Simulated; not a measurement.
Write the native input for the program that does the following.

```yaml
Task: atomic charges
Functional: revPBE
Dispersion: D3(BJ)
Potentials_or_basis: built-in PAW
Cutoff: "420 eV (not typed: the program's choice for these potentials)"
k_mesh: 8 × 8 × 8
Occupations: gaussian, width 0.02 eV
Spin: collinear spin, program default start
Hubbard_terms: Mn d U = 3 eV
Hubbard_projectors: atomic
Double_counting: amf
```

Crystal: MnSe.

```
Se Mn
1.0
     0.00000    2.91000    2.91000
     2.91000    0.00000    2.91000
     2.91000    2.91000    0.00000
Se Mn
1 1
Direct
  0.75000 0.75000 0.75000
  0.00000 0.00000 0.00000
```

One way to write it, as run:

input.yaml

```yaml
crystal:
  lattice:
    - [0.0, 2.91, 2.91]
    - [2.91, 0.0, 2.91]
    - [2.91, 2.91, 0.0]
  atoms:
    - { symbol: Se, position: [0.75, 0.75, 0.75] }
    - { symbol: Mn, position: [0.0, 0.0, 0.0] }
hamiltonian:
  xc: revpbe
  pseudopotentials: { kind: paw }
  dispersion: d3bj
  hubbard:
    sites: [{ species: Mn, l: d, u_eff: 3.0 }]
    projectors: atomic
    double_counting: amf
magnetization:
  spin_polarized: true
kpoints:
  mp_grid: { grid: [8, 8, 8] }
scf:
  occupations: { method: gaussian, width: 0.02 }
output:
  forces: true
  stress: true
  eigenvalues: true
  bader: true
  populations: true
```

Potentials or basis: built-in PAW.

Run with:

```bash
$ dft run input.yaml --threads 1 --pin off --max-ram 2560MiB --backend cpu --events-out ev --progress --plain --runs-dir out
```

Results of the run:

```yaml
Pressure: -1.0 GPa
Band_gap_on_the_k_mesh: none (metal or under the smearing width)
Net_moment: 4.88 μB per cell
Absolute_moment: 4.88 μB per cell
Site_moments: Se +0.08; Mn +4.19 μB
Bader_charges: Se -1.05; Mn +1.05 e
```

Caveat: the magnetic or orbital state may not be the lowest; a cell with one magnetic atom can't hold antiferromagnetic order, which such compounds often take; pairwise dispersion overbinds metals, which lowers pressure and volume; the PAW data sets come from PBE, with cores solved anew for the run's functional, which leaves a small shift of forces and pressure.

Run time: 43 s on 1 thread of Arm Neoverse N1, with other jobs on the host, peak memory 0.38 GiB.
